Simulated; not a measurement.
**Band transport in Ti3AlC**

Level of theory: DFT PBEsol, scalar-relativistic, plane waves, PAW. Cutoff 420 eV, 8×8×8 k-points (Γ-centred), Fermi-Dirac smearing of 0.15 eV. No spin polarisation.

The cell, relaxed at this level:
```yaml
crystal:
  lattice:
    - [4.14388, 0.00000, 0.00000]
    - [0.00000, 4.14388, 0.00000]
    - [0.00000, 0.00000, 4.14388]
  atoms:
    - { symbol: Ti, position: [0.50000, 0.50000, 0.00000] }
    - { symbol: Ti, position: [0.50000, 0.00000, 0.50000] }
    - { symbol: Ti, position: [0.00000, 0.50000, 0.50000] }
    - { symbol: Al, position: [0.00000, 0.00000, 0.00000] }
    - { symbol: C, position: [0.50000, 0.50000, 0.50000] }
```

In a metal these results depend on the k mesh and the smearing.

Constant relaxation time and rigid bands. The levels are interpolated over the whole zone and filled by a Fermi function at the stated temperature, with the chemical potential set by the electron count. Seebeck coefficients of a few μV/K are small differences and uncertain even in sign.

Question: Give the Drude plasma energies, the density of states at the chemical potential and σ/τ at 300 K.

Answer:
- Plasma energy xx, yy, zz: 3.09, 3.09, 3.09 eV
- Density of states (thermally broadened): 2.69 states/eV/cell
- Conductivity over τ, xx, yy, zz: 2.0, 2.0, 2.0 ×10²⁰ (Ω·m·s)⁻¹

Question: And the Seebeck coefficient (μV/K)?

Answer:
```tsv
T (K)	Sxx	Syy	Szz
300	13.9	13.9	13.9
600	26.8	26.8	26.8
900	35.3	35.3	35.3
```

Whether Ti3AlC exists in this form wasn't checked.

Time and hardware: 4 timed runs behind this took 0.39 s to 2.3 min of wall time each, on 1 to 4 threads of Arm Neoverse V1 (where recorded). Of these: PBEsol single point, 2.3 min on one thread. Launch command of the longest: `dft run input.yaml --threads 1 --pin off --max-ram 3072MiB --backend cpu --events-out ev --progress --plain --runs-dir out`. Some hosts were shared with other jobs. The program was a development build.
